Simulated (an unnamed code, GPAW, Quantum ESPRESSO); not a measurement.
**One calculation of MoPt, 3 ways**

```
Pt Mo
1.0
     2.82147    0.00000    0.00000
    -1.41074    2.44347    0.00000
     0.00000    0.00000    4.52709
Pt Mo
1 1
Direct
  0.33333 0.66667 0.50000
  0.66667 0.33333 0.00000
```

The cell comes from a database or a generator and needn't be the stable form of this composition.

Alike in all runs: task band structure; functional PBEsol; k mesh 11 × 11 × 6; occupations fermi-dirac, width 0.05 eV; no spin polarisation; no spin-orbit coupling. Pressure is positive in compression and, in plane waves, holds the error of the finite cutoff.

```json
{"program and potentials": "Quantum ESPRESSO, PseudoDojo 0.4.1 SR PBEsol standard", "plane-wave cutoff (eV)": "1143", "notes": "16 valence electrons an atom on average", "pressure (GPa)": "-10.88"}
{"program and potentials": "GPAW, PAW data sets generated for this functional", "plane-wave cutoff (eV)": "600", "notes": "15 valence electrons an atom on average", "pressure (GPa)": "-11.20"}
{"program and potentials": "unnamed code, all-electron LAPW, scalar-relativistic", "plane-wave cutoff (eV)": "-", "notes": "-", "pressure (GPa)": "-10.88"}
```

The pressure spans -11.20 (GPAW, PAW data sets generated for this functional) to -10.88 GPa (Quantum ESPRESSO, PseudoDojo 0.4.1 SR PBEsol standard), with all-electron results at -10.88. The cell lies far from this level's equilibrium.

Differences between rows come from potentials, basis sets and numerical settings, since the functional is the same but for its coding. Runs on potential files found faulty are left out.

Wall-clock times with 2 atoms in the input: PBEsol band structure in the unnamed code, 2 min on one thread of Intel Xeon at 2.5 GHz (Skylake/Cascade Lake). The hosts were shared, and the unnamed code was a development build. The version of Quantum ESPRESSO was 7.5.
